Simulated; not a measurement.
This script makes an equation of state with a fit of CaGaN, space group P4/nmm with the program, Python API.

`eos_cagan.py`:
```python
# -*- coding: utf-8 -*-
'''Bulk modulus of CaGaN from an E(V) curve.'''

import dft as az
import numpy as np

XC = 'pbesol'
FILLING = 'fermi_dirac'
MESH = (7, 7, 3)

VECTORS = np.array([
    [3.57, 0.0, 0.0],
    [0.0, 3.57, 0.0],
    [0.0, 0.0, 7.558],
])
SITES = [
    ('Ca', (0.0, 0.5, 0.6503)),
    ('Ca', (0.5, 0.0, 0.3497)),
    ('Ga', (0.0, 0.5, 0.0839)),
    ('Ga', (0.5, 0.0, 0.9161)),
    ('N', (0.0, 0.5, 0.33)),
    ('N', (0.5, 0.0, 0.67)),
]


def crystal_on(cell):
    crystal = az.Crystal(lattice=az.Lattice.of(cell))
    for symbol, position in SITES:
        crystal = crystal.atom(symbol, position)
    return crystal


def main():
    # scale the volume, keep shape and fractions
    volumes, energies, pressures = [], [], []
    for scale in np.linspace(0.9, 1.1, 9):
        cell = VECTORS * scale ** (1 / 3)
        setup = (
            crystal_on(cell).calculation()
            .functional(XC)
            .basis(41 * az.Ry)
            .occupations(FILLING)
            .kpoints(*MESH)
            .stress()
        )
        r = setup.run(threads=1).report
        volumes.append(abs(np.linalg.det(cell)) / len(SITES))
        energies.append(r['free_energy_ev'] / len(SITES))
        pressures.append(np.trace(r['stress_gpa']) / 3)
        print(f'V = {volumes[-1]:8.4f} A^3/atom  F = {energies[-1]:.5f} eV/atom  P = {pressures[-1]:8.3f} GPa')

    # third-order Birch-Murnaghan: a cubic in V^(-2/3)
    x = np.array(volumes) ** (-2 / 3)
    poly = np.polynomial.Polynomial.fit(x, energies, 3).convert()
    roots = poly.deriv().roots()
    x0 = min((r.real for r in roots if abs(r.imag) < 1e-9 and poly.deriv(2)(r.real) > 0), key=lambda r: abs(r - x.mean()))
    v0 = x0 ** -1.5
    b0 = 4 / 9 * poly.deriv(2)(x0) * v0 ** (-7 / 3) * 160.21766
    b1 = 4 + 2 / 3 * x0 * poly.deriv(3)(x0) / poly.deriv(2)(x0)
    print(f'V0 = {v0:.4f} A^3/atom, B0 = {b0:.1f} GPa, dB/dP = {b1:.2f}')


if __name__ == '__main__':
    main()
```

Its results, one of them left out:

| V (Å³/atom) | F less the lowest row shown (meV/atom) |
| --- | --- |
| 14.449 | 26.33 |
| 14.850 | 9.91 |
| 15.252 | 1.47 |
| 15.653 | 0.00 |
| 16.054 | 4.58 |
| 16.456 | 14.41 |
| 16.857 | 28.82 |
| 17.258 | 47.20 |
| 17.660 | ? |

What is the missing energy at 17.660 Å³ an atom?

A third-order Birch-Murnaghan fit, E = E0 + (9 V0 B0 / 16) [(t - 1)³ B' + (t - 1)² (6 - 4t)] with t = (V0/V)^(2/3), through the 8 rows shown gives V0 = 15.543 Å³, B0 = 97.0 GPa, B' = 4.42 and E0 = -0.23 meV. At V = 17.660 Å³, t = 0.91839, and the fit extrapolates to 69.04 meV. The run gave 69.01 meV, a miss of 0.03 meV.

Notes:
- Shape and fractional positions are held along the curve, so the bulk modulus is an upper value where they are free to relax, by a factor of two or more in layered or hydrogen-bonded cells.
- For a metal this k-point mesh is coarse: on a finer one energies can move by several to tens of meV an atom and pressures by half a GPa or more, differences at one mesh by less.
- Pressure is positive in compression.
- The structure is a deposited one; some such entries were measured under pressure or heat, so a shift against it needn't be the functional's error alone.
- Wall time of the script: 50 s on 1 thread of Arm Neoverse V2, on a shared host, peak memory 0.48 GiB.
